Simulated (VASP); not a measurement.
Wanted: the native input for a VASP 6.6.1 run.

```yaml
Task: single point
Functional: LDA
Potentials_or_basis: VASP PAW LDA potentials, release 64 (Hf_pv, Te)
Cutoff: 520 eV
k_mesh: 12 × 12 × 6
Occupations: gaussian, width 0.1 eV
Spin: no spin polarisation
Dipole_correction: no
Further_INCAR_settings: ALGO = Fast; EDIFF = 1e-06; NBANDS = 18
```

The structure of HfTe2 lies in POSCAR:

```
HfTe2
1.0
    3.9509590387      0.0000000000      0.0000000000
   -1.9754795194      3.4216308969      0.0000000000
    0.0000000000      0.0000000000      6.9593667851
Hf Te
1 2
Direct
    0.0000000000      0.0000000000      0.0000000000
    0.3333333300      0.6666666700      0.2473006500
    0.6666666700      0.3333333300      0.7526993500
```

The cell is a database's computed one.

The cell isn't the ideal one: functional LDA, strained and moved within the space group.

One way to write it, as run:

INCAR

```
SYSTEM = HfTe2
ALGO     = Fast           ! electronic algorithm
EDIFF    = 1E-6           ! SCF threshold, eV
ENCUT    = 520            ! plane-wave cutoff, eV
GGA      = CA             ! functional
ISIF     = 2              ! what is computed and relaxed
ISMEAR   = 0              ! smearing method
LASPH    = .TRUE.         ! aspherical terms in the spheres
LCHARG   = .TRUE.         ! write CHGCAR
LELF     = .TRUE.         ! ELF
LREAL    = .FALSE.        ! projectors in reciprocal space
LVHAR    = .TRUE.       
LWAVE    = .FALSE.        ! write WAVECAR
NBANDS   = 18             ! bands
NELM     = 100            ! most SCF steps
PREC     = Accurate       ! precision mode
SIGMA    = 0.1            ! smearing width, eV
```

KPOINTS

```
k-points
0
G
  12 12 6
  0 0 0
```

Potentials or basis: VASP PAW LDA potentials, release 64 (Hf_pv, Te).

Launch:

```bash
$ cat potpaw_LDA.64/Hf_pv/POTCAR potpaw_LDA.64/Te/POTCAR > POTCAR
$ mpirun -np 1 vasp_std > vasp.out
```

Results of the run:

```json
{
 "Pressure": "-1.9 GPa",
 "Largest force": "0.121 eV/Å",
 "Band gap on the k mesh": "none (metal or under the smearing width)"
}
```

Wall time 2.3 min on 1 thread of Intel(R) Xeon(R) 6975P-C (Granite Rapids), on a shared host, peak memory 0.3 GiB.
